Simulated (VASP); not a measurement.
# Ca4Sb2O (I4/mmm) in VASP: notebook

One crystal, Ca4Sb2O, is run at these levels: PBE, RPBE; tasks: single point.

Program: VASP 6.6.1. These are calculated values, not measurements. Logs are shortened: lines on timing, memory, paths and dates and some standing lists are left out, and cuts for length are marked.

## (1) The crystal as given

The structure is tetragonal, space group I4/mmm (No. 139). Conventional cell: a = 4.677 Å, b = 4.677 Å, c = 16.342 Å, α = 90.00°, β = 90.00°, γ = 90.00°. Ca (site symmetry mmm) is surrounded by 2 O at 2.34 Å. Around Ca (site symmetry 4mm) lie 1 O at 2.73 Å. O (site symmetry 4/mmm) has 4 Ca at 2.34 Å as nearest neighbours. Sb (site symmetry 4mm) is surrounded by 9 Ca at 3.18 to 3.34 Å.

## (2) Single point, PBE

Contents of INCAR:

```
SYSTEM = Ca4Sb2O
  PREC = Accurate
  ENCUT = 520
  EDIFF = 1E-7
  ISMEAR = -1
  SIGMA = 0.1
  LREAL = .False.
  LASPH = .True.
  NELM = 80
  ALGO = Normal
  ISIF = 2
  LWAVE = .False.
  LCHARG = .False.
  GGA = PE
  NBANDS = 37
```

Contents of KPOINTS:

```
Automatic mesh
0
Gamma
  4 4 4
  0 0 0
```

Contents of POSCAR:

```
Ca4Sb2O
1.0
    0.0000000000      4.6769410000      0.0000000000
    4.6769410000      0.0000000000      0.0000000000
    2.3384710000      2.3384710000     -8.1708970000
Ca O Sb
4 1 2
Direct
    0.5000000000      0.0000000000      0.0000000000
    0.0000000000      0.5000000000      0.0000000000
    0.3332000000      0.3332000000      0.3336000000
    0.6668000000      0.6668000000      0.6664000000
    0.5000000000      0.5000000000      0.0000000000
    0.1387000000      0.1387000000      0.7226000000
    0.8613000000      0.8613000000      0.2774000000
```

Potentials or basis: VASP PAW PBE potentials, release 64 (Ca_sv, O, Sb).

The run is started by

```console
> cat potpaw_PBE.64/Ca_sv/POTCAR potpaw_PBE.64/O/POTCAR potpaw_PBE.64/Sb/POTCAR > POTCAR
> mpirun -np 1 vasp_std > vasp.out
```

OUTCAR:

```text
SYSTEM = Ca4Sb2O
   PREC = Accurate
   ENCUT = 520
   EDIFF = 1E-7
   ISMEAR = -1
   LREAL = .False.
   LASPH = .True.
   NELM = 80
   ISIF = 2
   GGA = PE

 ion  position               nearest neighbor table
   1  0.500  0.000  0.000-   5 2.34   5 2.34   6 3.26   7 3.26   6 3.26   7 3.26
   2  0.000  0.500  0.000-   5 2.34   5 2.34   7 3.26   6 3.26   6 3.26   7 3.26
   3  0.333  0.333  0.334-   6 3.18   7 3.34   7 3.34   7 3.34   7 3.34
   4  0.667  0.667  0.666-   7 3.18   6 3.34   6 3.34   6 3.34   6 3.34
   5  0.500  0.500  0.000-   1 2.34   2 2.34   1 2.34   2 2.34
   6  0.139  0.139  0.723-   3 3.18   2 3.26   1 3.26   2 3.26   1 3.26   4 3.34   4 3.34   4 3.34
                             4 3.34
   7  0.861  0.861  0.277-   4 3.18   2 3.26   1 3.26   2 3.26   1 3.26   3 3.34   3 3.34   3 3.34
                             3 3.34

  LATTYP: Found a body centered tetragonal cell.
 ALAT       =     4.6769410000
 C/A-ratio  =     3.4941201952

  Lattice vectors:

 A1 = (  -2.3384710000,   2.3384700000,   8.1708970000)
 A2 = (   2.3384700000,  -2.3384710000,   8.1708970000)
 A3 = (   2.3384710000,   2.3384710000,  -8.1708970000)

Analysis of symmetry for initial positions (statically):
=====================================================================
 Subroutine PRICEL returns:
 Original cell was already a primitive cell.

 Routine SETGRP: Setting up the symmetry group for a
 body centered tetragonal supercell.

 Subroutine GETGRP returns: Found 16 space group operations
 (whereof 16 operations were pure point group operations)
 out of a pool of 16 trial point group operations.

The static configuration has the point symmetry D_4h.

Analysis of symmetry for dynamics (positions and initial velocities):
=====================================================================
 Subroutine PRICEL returns:
 Original cell was already a primitive cell.

 Routine SETGRP: Setting up the symmetry group for a
 body centered tetragonal supercell.

 Subroutine GETGRP returns: Found 16 space group operations
 (whereof 16 operations were pure point group operations)
 out of a pool of 16 trial point group operations.

The dynamic configuration has the point symmetry D_4h.

 Subroutine INISYM returns: Found 16 space group operations
 (whereof 16 operations are pure point group operations),
 and found     1 'primitive' translations

----------------------------------------------------------------------------------------

                                     Primitive cell

  volume of cell :     178.7284

  direct lattice vectors                    reciprocal lattice vectors
     0.000000000  4.676941000  0.000000000     0.000000000  0.213814970  0.061192805
     4.676941000  0.000000000  0.000000000     0.213814970  0.000000000  0.061192805
     2.338471000  2.338471000 -8.170897000     0.000000000  0.000000000 -0.122385584

  length of vectors
     4.676941000  4.676941000  8.814785932     0.222399192  0.222399192  0.122385584

  position of ions in fractional coordinates (direct lattice)
     0.500000000  0.000000000  0.000000000
     0.000000000  0.500000000  0.000000000
     0.333200000  0.333200000  0.333600000
     0.666800000  0.666800000  0.666400000
     0.500000000  0.500000000  0.000000000
     0.138700000  0.138700000  0.722600000
     0.861300000  0.861300000  0.277400000

  ion indices of the primitive-cell ions
   primitive index   ion index
                 1           1
                 2           2
                 3           3
                 4           4
                 5           5
                 6           6
                 7           7

----------------------------------------------------------------------------------------

 KPOINTS: Automatic mesh

Automatic generation of k-mesh.
 Grid dimensions read from file:
 generate k-points for:    4    4    4

 Generating k-lattice:

  Cartesian coordinates                     Fractional coordinates (reciprocal lattice)
     0.000000000  0.053453743  0.015298201     0.250000000  0.000000000  0.000000000
     0.053453743  0.000000000  0.015298201     0.000000000  0.250000000  0.000000000
     0.000000000  0.000000000 -0.030596396     0.000000000  0.000000000  0.250000000

  Length of vectors
     0.055599798  0.055599798  0.030596396

  Shift w.r.t. Gamma in fractional coordinates (k-lattice)
     0.000000000  0.000000000  0.000000000

 Subroutine IBZKPT returns following result:
 ===========================================

 Found     13 irreducible k-points:

 Following reciprocal coordinates:
            Coordinates               Weight
  0.000000  0.000000  0.000000      1.000000
  0.250000  0.000000  0.000000      8.000000
  0.500000  0.000000  0.000000      4.000000
  0.250000  0.250000  0.000000      8.000000
  0.500000  0.250000  0.000000     16.000000
 -0.250000  0.250000  0.000000      4.000000
  0.500000  0.500000  0.000000      2.000000
  0.000000  0.000000  0.250000      2.000000
  0.500000  0.000000  0.250000      4.000000
 -0.250000  0.000000  0.250000      8.000000
  0.500000  0.500000  0.250000      2.000000
 -0.250000 -0.250000  0.250000      4.000000
  0.000000  0.000000  0.500000      1.000000
   k-points           NKPTS =     13   k-points in BZ     NKDIM =     13   number of bands    NBANDS=     37
   number of dos      NEDOS =    301   number of ions     NIONS =      7
   total plane-waves  NPLWV =  90720
   dimension x,y,z NGX =    36 NGY =   36 NGZ =   70
   dimension x,y,z NGXF=    72 NGYF=   72 NGZF=  140
   ions per type =               4   1   2
   NGX,Y,Z   is equivalent  to a cutoff of  12.80, 12.80, 13.20 a.u.
   NGXF,Y,Z  is equivalent  to a cutoff of  25.59, 25.59, 26.40 a.u.
 SYSTEM =  Ca4Sb2O
   PREC   = accura    normal or accurate (medium, high low for compatibility)
   ISTART =      0    job   : 0-new  1-cont  2-samecut
   ICHARG =      2    charge: 1-file 2-atom 10-const
   ISPIN  =      1    spin polarized calculation?
   LNONCOLLINEAR =      F non collinear calculations
   LSORBIT =      F    spin-orbit coupling
   LASPH  =      T    aspherical Exc in radial PAW
   ENCUT  =  520.0 eV  38.22 Ry    6.18 a.u.   8.70  8.70 16.39*2*pi/ulx,y,z
   NELM   =     80;   NELMIN=  2; NELMDL= -5     # of ELM steps
   EDIFF  = 0.1E-06   stopping-criterion for ELM
   LREAL  =      F    real-space projection
   EDIFFG = 0.1E-05   stopping-criterion for IOM
   NSW    =      0    number of steps for IOM
   IBRION =     -1    ionic relax: 0-MD 1-quasi-New 2-CG
   NFREE  =      0    steps in history (QN), initial steepest desc. (CG)
   ISIF   =      2    stress and relaxation
   ISYM   =      2    0-nonsym 1-usesym 2-fastsym
   POTIM  = 0.5000    time-step for ionic-motion
   TEBEG  =    0.0;   TEEND  =   0.0 temperature during run
   PSTRESS=    0.0 pullay stress
   NELECT =      56.0000    total number of electrons
   NUPDOWN=      -1.0000    fix difference up-down
   EMIN   =  10.00;   EMAX   =-10.00  energy-range for DOS
   EFERMI =   0.00;   METHOD = LEGACY
   ISMEAR =    -1;   SIGMA  =   0.10  broadening in eV -4-tet -1-fermi 0-gaus
   EFERMI_NEDOS =   21; number of points for ismear=-14 and -15
   IALGO  =     38    algorithm
   IMIX   =      4    mixing-type and parameters
     AMIX     =   0.40;   BMIX     =  1.00
     AMIX_MAG =   1.60;   BMIX_MAG =  1.00
  volume/ion in A,a.u.               =      25.53       172.30
  Fermi-wavevector in a.u.,A,eV,Ry     =   1.111919  2.101222 16.821740  1.236363
  Thomas-Fermi vector in A             =   2.248487
   LORBIT       =      0    0 simple, 1 ext, 2 COOP (PROOUT), +10 PAW based schemes
   GGA     = PE    functional components
   LHFCALC =     F    Hartree Fock is set to
   AEXX    =    0.0000 exact exchange contribution
   IVDW    =     0    specifies the selected vdW correction
   LEPSILON=     F    determine dielectric tensor
   LRPA    =     F    only Hartree local field effects (RPA)
 non-spin polarized calculation
  energy-cutoff  :      520.00
  volume of cell :      178.73
 maximum number of plane-waves:      4858
 NGX is ok and might be reduce to    36
   NGX = 17   NGY = 17   NGZ = 33

 number of electron      55.9999996 magnetization

 Free energy of the ion-electron system (eV)
  ---------------------------------------------------
  ext. energy  EPLUGINS =         0.00000000
  ---------------------------------------------------
  free energy    TOTEN  =       -32.32785565 eV

  energy without entropy =      -32.32676464  energy(sigma->0) =      -32.32731015

 E-fermi :   4.7424     XC(G=0):  -9.2489

 val. band max:        4.2478455507   @ k =   0.0000   0.0000   0.0000
 cond. band min:       5.1476522074   @ k =   0.0000   0.0000   0.5000
 fundamental gap:      0.8998066566
 Fermi energy:         4.7424055527

 k-point     1 :       0.0000    0.0000    0.0000
  band No.  band energies     occupation
      1     -36.8301      2.00000
      2     -36.8270      2.00000
      3     -36.0707      2.00000
      4     -35.9867      2.00000
      5     -17.8669      2.00000
      6     -17.8489      2.00000
[... 29 lines left out ...]
     36       7.6049      0.00000
     37       7.6226      0.00000

 k-point     2 :       0.2500    0.0000    0.0000
  band No.  band energies     occupation
      1     -36.8294      2.00000
      2     -36.8273      2.00000
      3     -36.0581      2.00000
      4     -35.9986      2.00000
      5     -17.8786      2.00000
      6     -17.8614      2.00000
[... 29 lines left out ...]
     36       7.8451      0.00000
     37       8.0527      0.00000

 k-point     3 :       0.5000    0.0000    0.0000
  band No.  band energies     occupation
      1     -36.8282      2.00000
      2     -36.8280      2.00000
      3     -36.0284      2.00000
      4     -36.0276      2.00000
      5     -17.8880      2.00000
      6     -17.8623      2.00000
[... 29 lines left out ...]
     36       7.9418      0.00000
     37       7.9751      0.00000

 k-point     4 :       0.2500    0.2500    0.0000
  band No.  band energies     occupation
      1     -36.8288      2.00000
      2     -36.8274      2.00000
      3     -36.0489      2.00000
      4     -36.0069      2.00000
      5     -17.8931      2.00000
      6     -17.8566      2.00000
[... 29 lines left out ...]
     36       7.8783      0.00000
     37       8.0365      0.00000
[... 243 lines left out ...]
      1     -36.8277      2.00000
      2     -36.8276      2.00000
      3     -36.0270      2.00000
      4     -36.0270      2.00000
      5     -17.9666      2.00000
      6     -17.8591      2.00000
[... 29 lines left out ...]
     36       8.2921      0.00000
     37       8.3364      0.00000

 k-point    12 :      -0.2500   -0.2500    0.2500
  band No.  band energies     occupation
      1     -36.8287      2.00000
      2     -36.8275      2.00000
      3     -36.0489      2.00000
      4     -36.0069      2.00000
      5     -17.8852      2.00000
      6     -17.8557      2.00000
[... 29 lines left out ...]
     36       7.5394      0.00000
     37       7.6826      0.00000

 k-point    13 :       0.0000    0.0000    0.5000
  band No.  band energies     occupation
      1     -36.8298      2.00000
      2     -36.8274      2.00000
      3     -36.0707      2.00000
      4     -35.9867      2.00000
      5     -17.8665      2.00000
      6     -17.8480      2.00000
[... 29 lines left out ...]
     36       7.2986      0.00000
     37       7.8416      0.00000

------------------------ aborting loop because EDIFF is reached ----------------------------------------

  FORCE on cell =-STRESS in cart. coord.  units (eV):
  Direction    XX          YY          ZZ          XY          YZ          ZX
  --------------------------------------------------------------------------------------
  -------------------------------------------------------------------------------------
  Total        1.1864747      1.1864747      0.7546914      0.0000000     -0.0000000     -0.0000000
  in kB       10.6359320     10.6359320      6.7652903      0.0000000     -0.0000004     -0.0000004
  external PRESSURE =       9.3457181 kB  Pullay stress =       0.0000000 kB

 VOLUME and BASIS-vectors are now :
 -----------------------------------------------------------------------------
  energy-cutoff  :      520.00
  volume of cell :      178.73
      direct lattice vectors                 reciprocal lattice vectors
     0.000000000  4.676941000  0.000000000     0.000000000  0.213814970  0.061192805
     4.676941000  0.000000000  0.000000000     0.213814970  0.000000000  0.061192805
     2.338471000  2.338471000 -8.170897000     0.000000000  0.000000000 -0.122385584

 POSITION                                       TOTAL-FORCE (eV/Angst)
 -----------------------------------------------------------------------------------
      0.00000      2.33847      0.00000        -0.000000     -0.000000     -0.000000
      2.33847      0.00000      0.00000         0.000000      0.000000     -0.000000
      2.33847      2.33847     -2.72581        -0.000000     -0.000000      0.058099
      4.67694      4.67694     -5.44509         0.000000      0.000000     -0.058099
      2.33847      2.33847      0.00000         0.000000      0.000000     -0.000000
      2.33847      2.33847     -5.90429        -0.000000     -0.000000      0.097079
      4.67694      4.67694     -2.26661         0.000000      0.000000     -0.097079
 -----------------------------------------------------------------------------------
    total drift:                                0.000000      0.000000     -0.000000

  FREE ENERGIE OF THE ION-ELECTRON SYSTEM (eV)
  ---------------------------------------------------
  free  energy   TOTEN  =       -32.3278556533 eV

  energy  without entropy=      -32.3267646431  energy(sigma->0) =      -32.32731015
```

Run time: 73 s. Hardware: 1 thread of Intel Xeon 6975P-C (Granite Rapids), shared host; peak memory 0.33 GiB.

What came out:

| Item | Value |
| --- | --- |
| Free energy | -32.3279 eV |
| Pressure | 0.9 GPa |
| Largest force | 0.097 eV/Å |
| Band gap on the k mesh | 0.90 eV, indirect (least direct gap 1.16 eV) |

Forces in eV/Å, atoms in the order of the input:
```
Ca   0.000  0.000  0.000
Ca   0.000  0.000  0.000
Ca   0.000  0.000  0.058
Ca   0.000  0.000 -0.058
O    0.000  0.000  0.000
Sb   0.000  0.000  0.097
Sb   0.000  0.000 -0.097
```

Caveat: spin-orbit coupling is left out, which moves the levels of the heavy elements. As with any semilocal functional, this PBE gap is likely too small.

[end of part 1 of 2]
